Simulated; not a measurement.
# CaH2O2 (Portlandite) (P-3m1): a series of runs

Aim: see how the results for CaH2O2 (Portlandite) move with the level of theory and the settings. Levels: PBEsol, LDA. Tasks: band structure.

Everything below comes from runs of the program. Logs are shortened: lines on timing, memory, paths and dates and some standing lists are left out, and cuts for length are marked.

## 1. The crystal as given

Symmetry: P-3m1, No. 164, trigonal system. The conventional cell has a = 3.589 Å, b = 3.589 Å, c = 4.911 Å, α = 90.00°, β = 90.00°, γ = 120.00°. Ca (site symmetry -3m) has 6 O at 2.37 Å as nearest neighbours. O (site symmetry 3m) has 1 H at 0.95 Å as nearest neighbours. Around H (site symmetry 3m) lie 1 O at 0.95 Å.

## 2. Band structure, PBEsol

input.yaml reads:

```yaml
crystal:
  lattice:
    - [3.589, 0.0, 0.0]
    - [-1.7945, 3.1081651742, 0.0]
    - [0.0, 0.0, 4.911]
  atoms:
    - { symbol: Ca, position: [0.0, 0.0, 0.0] }
    - { symbol: O, position: [0.6666666667, 0.3333333333, 0.2341] }
    - { symbol: O, position: [0.3333333333, 0.6666666667, 0.7659] }
    - { symbol: H, position: [0.6666666667, 0.3333333333, 0.4285] }
    - { symbol: H, position: [0.3333333333, 0.6666666667, 0.5715] }
kpoints:
  mp_grid: { grid: [9, 9, 6] }
  band_path:
    path:
      - [0.0, 0.0, 0.0]
      - [0.5, 0.0, 0.0]
      - [0.3333333333, 0.3333333333, 0.0]
      - [0.0, 0.0, 0.0]
      - [0.0, 0.0, 0.5]
      - [0.5, 0.0, 0.5]
      - [0.3333333333, 0.3333333333, 0.5]
      - [0.0, 0.0, 0.5]
    npoints: 6
scf:
  occupations: { method: fermi_dirac, width: 0.05 }
hamiltonian:
  xc: pbesol
  pseudopotentials: { kind: all_electron, lapw: { basis_error: 0.002 } }
output:
  forces: true
  stress: true
  eigenvalues: true
```

Potentials or basis: all-electron LAPW, scalar-relativistic.

Started as:

```bash
$ dft run input.yaml --threads 4 --pin off --max-ram 12288MiB --backend cpu --events-out ev --progress --plain --runs-dir out
```

Log:

```text
Warning: RAYON_NUM_THREADS=4 ignored (pool sized by the plan → 4); use --threads N
LAPW: plane waves up to 14.108 Å⁻¹, error target 2.0e-3 eV per atom; small_component_spin mean_spin; H in spheres of 0.324 Å, 1 of its electrons in bands, Dirac shells []; O in spheres of 0.631 Å, 8 of its electrons in bands, Dirac shells []; Ca in spheres of 0.669 Å, 18 of its electrons in bands, Dirac shells [] (how accurate: hamiltonian.pseudopotentials.lapw.basis_error, Limitations)
Engine: dft, x86_64-unknown-linux-gnu
Pseudopotentials: kind: all_electron
Pseudopotential: Ca, LAPW, valence charge 18, lapw/all_electron/scalar/gaussian/Ca, Koelling and Harmon's equation, gaussian nucleus
Pseudopotential: O, LAPW, valence charge 8, lapw/all_electron/scalar/gaussian/O, Koelling and Harmon's equation, gaussian nucleus
Pseudopotential: H, LAPW, valence charge 1, lapw/all_electron/scalar/gaussian/H, Koelling and Harmon's equation, gaussian nucleus
Functional definition: PBEsol
  exchange = pbesol_x
  correlation = pbesol_c
Crystal: 5 atoms, lattice volume = 54.783 Å³
Basis set: ecut = 758.2984386567696 eV, 2555 PW (Γ), exchange–correlation at level 2
Bands: 23, of which v1, the nominal top of the filled ones, is band 18 counted from 1 (17 counted from 0)
Symmetry: 12 space group operations
Space group: P-3m1 (ITA 164), of the structure as read, at distance tolerance 3.8e-5 Å
k-points: 62 of 486
Non-local potential: Ca, projectors of the file, none
Non-local potential: O, projectors of the file, none
Non-local potential: H, projectors of the file, none
Initial density: superposition of atomic densities (chi_scale 0.1, normalization cell, long waves kept (reshape's long-wave potential 0.09 eV rms))
Initial wavefunctions: plane waves of lowest kinetic energy (no species holds an atomic orbital)
Functional: x = pbesol(κ = 0.804, μ = 0.12345679012345678), c = pbesol(β = 0.046)
iter 1 solved again at ethr=3.20e-2 eV; its pass at ethr=1.00e-1 eV (dr2=1.15e1 eV) is discarded
SCF iter   1: F=—  HF=-22614.566589 eV  |F-HF|=—  |Δ(HF+E_count)|=         —  Δρ=1.33e-1  dr2=1.15e1  ethr=3.20e-2  ⟨swp⟩=2.1  Hψ=9366  notcnv=0
preconditioner: auto → Resta (q_TF=auto, 2.544 Å⁻¹)  ε∞=2.6  [insulator: Δε(μ)=6.770 eV  Ē_g=18.488 eV  σ=0.050 eV  W_gap=1.00  n_scr=20 (ndim 8)  ℏωp=23.5 eV  f_vac=0.000  D(μ)=0.00/eV (n_scr^D=0)  ε∞_Penn≈2.6]
iter 2 solved again at ethr=1.92e-3 eV; its pass at ethr=3.20e-2 eV (dr2=6.91e-1 eV) is discarded
SCF iter   2: F=—  HF=-22611.030639 eV  |F-HF|=—  |Δ(HF+E_count)|=    3.54e0  Δρ=4.76e-2  dr2=6.91e-1  ethr=1.92e-3  ⟨swp⟩=2.0  Hψ=7219  notcnv=0  defer=1
SCF iter   3: F=—  HF=-22610.816963 eV  |F-HF|=—  |Δ(HF+E_count)|=   2.14e-1  Δρ=2.42e-2  dr2=3.76e-1  ethr=1.92e-3  ⟨swp⟩=3.0  Hψ=3816  notcnv=0
SCF iter   4: F=—  HF=-22610.751139 eV  |F-HF|=—  |Δ(HF+E_count)|=         —  Δρ=4.62e-3  dr2=1.15e-2  ethr=1.04e-3  ⟨swp⟩=3.0  Hψ=4014  notcnv=0
the basis was enlarged: its passes take 37.8 KiB over the memory plan, 4 of 4 planned eigensolver slots
SCF iter   5: F=—  HF=-22610.754413 eV  |F-HF|=—  |Δ(HF+E_count)|=   3.27e-3  Δρ=1.05e-3  dr2=6.32e-4  ethr=3.19e-5  ⟨swp⟩=3.0  Hψ=3771  notcnv=0
SCF iter   6: F=—  HF=-22610.755550 eV  |F-HF|=—  |Δ(HF+E_count)|=   1.14e-3  Δρ=3.72e-4  dr2=9.00e-5  ethr=1.76e-6  ⟨swp⟩=3.0  Hψ=3905  notcnv=0
SCF iter   7: F=—  HF=-22610.755575 eV  |F-HF|=—  |Δ(HF+E_count)|=   2.52e-5  Δρ=9.89e-5  dr2=5.81e-6  ethr=2.50e-7  ⟨swp⟩=3.0  Hψ=3707  notcnv=0
SCF iter   8: F=—  HF=-22610.755580 eV  |F-HF|=—  |Δ(HF+E_count)|=   5.31e-6  Δρ=2.19e-5  dr2=2.93e-7  ethr=1.61e-8  ⟨swp⟩=3.0  Hψ=3731  notcnv=0
SCF iter   9: F=-22610.755580 eV  HF=-22610.755580 eV  |F-HF|=4.66e-9  |Δ(HF+E_count)|=   1.96e-7  Δρ=3.78e-6  dr2=9.61e-9  ethr=8.15e-10  ⟨swp⟩=3.0  Hψ=3599  notcnv=0
SCF 1 converged in 9 iterations: F = -22610.755580 eV  dr2 = 9.61e-9
the search or the solves at the SCF's close seem to have found levels that the self-consistency loop had missed (the run counts 1). By its estimate they hold under 1e-12 electrons; where the run keeps them, the occupations were computed again with them
NSCF: frozen V_eff on 43 k-points
SCF converged after 9 iterations
Free energy (F): -22610.755580 eV
Harris-Foulkes:  -22610.755580 eV  (|F-HF|=4.66e-9)
Internal energy: -22610.755580 eV  (E = F + TS)
E sigma→0 (E₀):  -22610.755580 eV
Fermi energy:    5.126001 eV
--- Per-component energies (eV) ---
  E_band       = -4922.527735
  E_kinetic    = 22742.252172
  E_xc         = -1433.652068
  E_electrostatic = -43919.355684  (all electrons and nuclei)
  E_smearing   = -0.000000  (= −TS)
  E_closure    = 0.000000  (closes the sum)
  E_atoms      = -22581.768527  (free atoms, spherical and without spin; not in F)
  Σ components = -22610.755580   (vs F -22610.755580, Δ=0.00e0)
  Basis errors (estimates in eV, not in F): energy 1.4e-3 per atom: plane waves 1.3e-3 (8.5e-4 summed), levels above the bands 7.9e-65, relativity 3.0e-8, radial functions 6.5e-5, core shells 9.4e-13; eigenvalues (radial functions only) 6.3e-6; not estimated: angular momenta, meshes, grids; target (lapw.basis_error) 2.0e-3; muffin-tin radii H 0.324 Å, O 0.631 Å, Ca 0.669 Å
--- Forces (eV/Å), atoms counted from 1 ---
  atom   1  Ca    -0.00000000    -0.00000000     0.00000000
  atom   2  O     -0.00000000    -0.00000000    -1.08813203
  atom   3  O      0.00000000     0.00000000     1.08813203
  atom   4  H      0.00000000    -0.00000000     0.99064277
  atom   5  H     -0.00000000     0.00000000    -0.99064277
  max |Σ_I F_I| component: 4.63e-18 eV/Å
--- Stress (GPa, compression-positive) ---
       -1.617880      -0.000000       0.000000
       -0.000000      -1.617880       0.000000
        0.000000       0.000000       3.833374
  P = ⅓ Tr σ = 0.1992 GPa (1.992 kbar)
--- Band table (eV; the first three rows and the last of 62) ---
  k-point 0: bands = ["-498.4717", "-498.4717", "-400.2883", "-320.9934", "-320.9812", "-320.9812", "-33.8819", "-15.5211", "-14.8692", "-14.8692", "-14.3025", "-13.1194", "-2.4808", "-0.4353", "1.8912", "1.8912", "3.0138", "3.0138", "7.1179", "10.5257", "10.9407", "10.9407", "11.3523"]
  k-point 1: bands = ["-498.4717", "-498.4717", "-400.2883", "-320.9935", "-320.9812", "-320.9812", "-33.8818", "-15.5576", "-14.8691", "-14.8691", "-14.2124", "-13.1776", "-2.3751", "-0.6133", "1.9237", "1.9237", "2.9695", "2.9695", "7.4169", "10.4370", "10.8999", "10.8999", "11.5048"]
  k-point 2: bands = ["-498.4717", "-498.4717", "-400.2883", "-320.9934", "-320.9812", "-320.9812", "-33.8816", "-15.6220", "-14.8689", "-14.8689", "-14.0058", "-13.3288", "-2.0792", "-1.0437", "1.9979", "1.9979", "2.8720", "2.8720", "8.1329", "10.3017", "10.8207", "10.8207", "11.5111"]
  k-point 61: bands = ["-498.4717", "-498.4717", "-400.2883", "-320.9934", "-320.9812", "-320.9812", "-33.8362", "-15.4851", "-15.4851", "-15.0246", "-13.4711", "-13.4711", "-1.4403", "-1.4403", "1.9243", "1.9243", "1.9967", "2.1702", "10.8788", "10.8788", "11.2251", "12.1151", "12.1151"]
```

Wall time 39 s (4 threads of Intel Xeon at 2.50GHz (Skylake/Cascade Lake), shared host); peak memory 1.1 GiB.

What came out:

```yaml
Free_energy: -22610.7556 eV
Pressure: 0.2 GPa
Largest_force: 1.088 eV/Å
Band_gap_on_the_k_mesh: 4.10 eV, direct
Band_gap_along_the_path: 4.10 eV, direct
```

Forces on the atoms (eV/Å):
```
Ca   0.000  0.000  0.000
O    0.000  0.000 -1.088
O    0.000  0.000  1.088
H    0.000  0.000  0.991
H    0.000  0.000 -0.991
```

Stress tensor (GPa, compression positive):
```
-1.62  0.00  0.00
 0.00 -1.62  0.00
 0.00  0.00  3.83
```

Levels at the corners of the path, in eV from the valence-band top:
```
point  band 16  band 17  band 18  band 19  band 20  band 21
    Γ    -1.12     0.00     0.00     4.10     7.51     7.93
    M    -0.87    -0.68    -0.62     5.97     7.29     7.68
    K    -1.23    -1.23    -0.20     6.83     7.13     7.13
    Γ    -1.12     0.00     0.00     4.10     7.51     7.93
    A    -0.97    -0.20    -0.20     5.61     7.17     7.77
    L    -0.98    -0.97    -0.32     6.75     7.65     8.37
    H    -1.09    -1.02    -0.84     7.87     7.87     8.21
    A    -0.97    -0.20    -0.20     5.61     7.17     7.77
```

Caveat: forces of over 1 eV/Å show positions far from the minimum, so gaps and moduli don't describe the material at rest.

## 3. Band structure, LDA

Changes to input.yaml since step 2:

```diff
@@ -27,3 +27,3 @@
 hamiltonian:
-  xc: pbesol
+  xc: lda
   pseudopotentials: { kind: all_electron, lapw: { basis_error: 0.002 } }
```

Potentials or basis: all-electron LAPW, scalar-relativistic.

Started as:

```bash
$ dft run input.yaml --threads 4 --pin off --max-ram 12288MiB --backend cpu --events-out ev --progress --plain --runs-dir out
```

Wall time 38 s (4 threads of Intel Xeon at 2.50GHz (Skylake/Cascade Lake), shared host); peak memory 1 GiB.

It converged, with:

```
Free energy             : -22578.6410 eV
Pressure                : -2.6 GPa
Largest force           : 1.318 eV/Å
Band gap on the k mesh  : 3.96 eV, direct
Band gap along the path : 3.96 eV, direct
```

Forces in eV/Å, atoms in the order of the input:
```
Ca   0.000  0.000  0.000
O    0.000  0.000 -1.318
O    0.000  0.000  1.318
H    0.000  0.000  1.114
H    0.000  0.000 -1.114
```

Stress tensor (GPa, compression positive):
```
-4.85  0.00  0.00
 0.00 -4.85  0.00
 0.00  0.00  1.92
```

Levels at the corners of the path, in eV from the valence-band top:
| point | band 16 | band 17 | band 18 | band 19 | band 20 | band 21 |
| --- | --- | --- | --- | --- | --- | --- |
| Γ | -1.13 | 0.00 | 0.00 | 3.96 | 7.43 | 7.84 |
| M | -0.88 | -0.69 | -0.63 | 5.84 | 7.17 | 7.56 |
| K | -1.25 | -1.25 | -0.21 | 6.68 | 7.04 | 7.04 |
| Γ | -1.13 | 0.00 | 0.00 | 3.96 | 7.43 | 7.84 |
| A | -0.98 | -0.20 | -0.20 | 5.45 | 7.04 | 7.68 |
| L | -1.00 | -0.98 | -0.32 | 6.64 | 7.55 | 8.20 |
| H | -1.10 | -1.03 | -0.86 | 7.78 | 7.78 | 8.11 |
| A | -0.98 | -0.20 | -0.20 | 5.45 | 7.04 | 7.68 |

Caveat: forces of over 1 eV/Å show positions far from the minimum, so gaps and moduli don't describe the material at rest.
